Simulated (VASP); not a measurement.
## CsCaH3: single point with PBE

The system is CsCaH3.

```
Cs Ca H
1.0
     4.62119    0.00000    0.00000
     0.00000    4.62119    0.00000
     0.00000    0.00000    4.62119
Cs Ca H
1 1 3
Direct
  0.00000 0.00000 0.00000
  0.50000 0.50000 0.50000
  0.50000 0.00000 0.50000
  0.00000 0.50000 0.50000
  0.50000 0.50000 0.00000
```

The cell comes from a database or a generator and needn't be the stable form of this composition.

```
Program             : VASP 6.6.1
Task                : single point
Functional          : PBE
Potentials or basis : VASP PAW PBE potentials, release 64 (Cs_sv, Ca_sv, H)
Cutoff              : 520 eV
k mesh              : 6 × 6 × 6
Occupations         : gaussian, width 0.05 eV
Spin                : no spin polarisation
```

* Pressure: 0.1 GPa
* Band gap on the k mesh: 3.14 eV, direct

Levels at points of the mesh, in eV from the valence-band top:
```tsv
k point	band 7	band 8	band 9	band 10	band 11	band 12	band 13	band 14	band 15	band 16
(0.00, 0.00, 0.00)	-6.84	-6.84	-2.66	-0.64	-0.64	5.66	5.66	5.66	6.53	6.53
(0.50, 0.00, 0.00)	-6.80	-6.80	-1.18	-0.81	-0.38	4.98	5.46	5.46	5.66	5.66
(0.50, 0.50, 0.00)	-7.20	-6.76	-1.41	0.00	0.00	3.14	4.52	4.52	5.30	6.04
(0.50, 0.50, 0.50)	-7.12	-7.12	-0.57	-0.57	-0.57	4.76	4.76	4.76	5.21	6.08
```

It took 79 s on 1 thread of AMD EPYC 7R43 64-Core Processor (Zen 3), on a shared host, peak memory 0.18 GiB.

Caveat: spin-orbit coupling is left out, which moves the levels of the heavy elements. A k mesh can miss the band edges.
